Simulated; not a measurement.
# Could HfIr3 exist in this structure?

Plane-wave DFT with scalar-relativistic PAW potentials. The crystal relaxes under PBE to Pm-3m with a = 3.968 Å, 15.62 Å³/atom. No spin polarisation.

Space group Pm-3m (No. 221). a = 3.968 Å, b = 3.968 Å, c = 3.968 Å, α = 90.00°, β = 90.00°, γ = 90.00°
```tsv
atom	site	symmetry	x	y	z
Hf	1a	m-3m	0.0000	0.0000	0.0000
Ir	3c	4/mm.m	0.0000	0.5000	0.5000
```

Task: Test it against the elements, against displacements at the zone centre and against strain.

Result:
- Energy over the elements: -0.768 eV/atom (PBE, standard states in the same functional, gases uncorrected)
- Optical modes at Γ: all 9 real, 134 to 179 cm⁻¹ (PBEsol, no gap at this level, so no LO-TO term)
- Least eigenvalue of the elastic tensor: 225 GPa (PBEsol, smearing 0.15 eV on a cell relaxed with it; where the run has no gap this value hangs on mesh and smearing)

It passes all three tests. So it is a local minimum against everything tried and bound against the elements. Modes at other wave vectors, other structures and decomposition into other compounds weren't tested here. The modes and the tensor belong to cells relaxed at their own level (15.12 Å³/atom for the tensor), not to the cell shown; modes and shear constants soften as a cell grows, so the larger cell shown may fail a test that the smaller one passes.

Spin-orbit coupling is left out, which matters for the bands of heavy elements.

Cost: 7 timed runs behind this needed 2.6 s to 14 min of wall time each (median 17 s), on 1 to 4 threads of Arm Neoverse V1 or Intel Xeon Platinum 8488C (Sapphire Rapids), where recorded. Of these: PBE cell relaxation (4 atoms), 32 s on one thread; PBEsol phonon run, 14 min on one thread. The times give a sense of scale, and aren't a controlled comparison. Some hosts were shared, and the program was a development build.
